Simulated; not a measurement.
# LiF with Zn replacing Li, one structure, two calculations

Cell: a supercell of LiF (rock salt type, Fm-3m) built from an entry of the Crystallography Open Database (COD), with the ions relaxed around the defect (PBE).

Space group Fm-3m (No. 225); a = 12.0840 Å.

```
site  Wyckoff  site symmetry       x       y       z
  Zn       4a           m-3m  0.0000  0.0000  0.0000
 Li2      48h           m.m2  0.1715  0.1715  0.0000
 Li5      32f            .3m  0.3332  0.1668  0.1668
Li15      24e           4m.m  0.5000  0.5000  0.3364
 F28      32f            .3m  0.1660  0.1660  0.1660
 F30      24e           4m.m  0.5000  0.5000  0.1677
 F32      48i           m.m2  0.5000  0.3336  0.3336
 F41       4b           m-3m  0.5000  0.5000  0.5000
```

One atom of each set is listed; the run and its k-mesh use a cell of 54 atoms with edges of 8.54, 8.54, 8.54 Å.

First run. All values are calculated (DFT, PBE, plane waves and PAW, scalar-relativistic, 420 eV cutoff, Γ-centred 3×3×3 k-points, Fermi–Dirac smearing 0.01 eV, cell charge +1), not measured.

| site | V_zz (10²¹ V/m²) | η |
| --- | --- | --- |
| Zn | 0.00 | – |
| Li2 | 0.049 | 0.61 |
| Li15 | 0.033 | 0.00 |
| F28 | -0.048 | 0.00 |
| F30 | 4.67 | 0.00 |
| F32 | 0.28 | 0.07 |

Second run. The same atoms and settings, except that the functional is r2SCAN and the cutoff is 500 eV.

(1) Given the first result, estimate the second.

Results:

(1) 

| site | V_zz | η | change of V_zz |
| --- | --- | --- | --- |
| Zn | 0.00 | – | 0.00 |
| Li2 | 0.052 | 0.54 | 0.00 |
| Li15 | 0.034 | 0.00 | 0.00 |
| F28 | -0.032 | 0.00 | +0.02 |
| F30 | 4.39 | 0.00 | -0.28 |
| F32 | 0.28 | 0.03 | 0.00 |

The largest change of V_zz is on F30, from 4.67 to 4.39. In per cent, |V_zz| changes by -6 on F (all sites that start above 0.5). Other sites with |V_zz| of 0.02 or less aren't listed.

The defect repeats with the cell of 54 atoms, so it feels its images: sites between two images don't show the values beside a lone defect, and zeros or small values of η there can come from the images' arrangement. The relaxation keeps the site symmetry m-3m of the start, so the impurity can't leave its site; a start off the site could end lower. A uniform background compensates the cell's charge.
For the first run: The cell keeps the host's lattice, where the PBE pressure is 6 GPa (in a charged cell this depends on the convention for the mean potential).
For the second run: With these PAW files V_zz is typically within 2 to 3 % of all-electron values, but misses above 10 % occur on Li.

Run times: of two timed runs behind this (inputs of 54 atoms), the shorter took 1.9 min of wall time and the longer 2 min, on one thread of Arm Neoverse V1. Launch command: `dft run input.yaml --threads 1 --pin off --max-ram 3072MiB --backend cpu --events-out ev --progress --plain --runs-dir out`. The machines were shared with other jobs. The program was a development build.
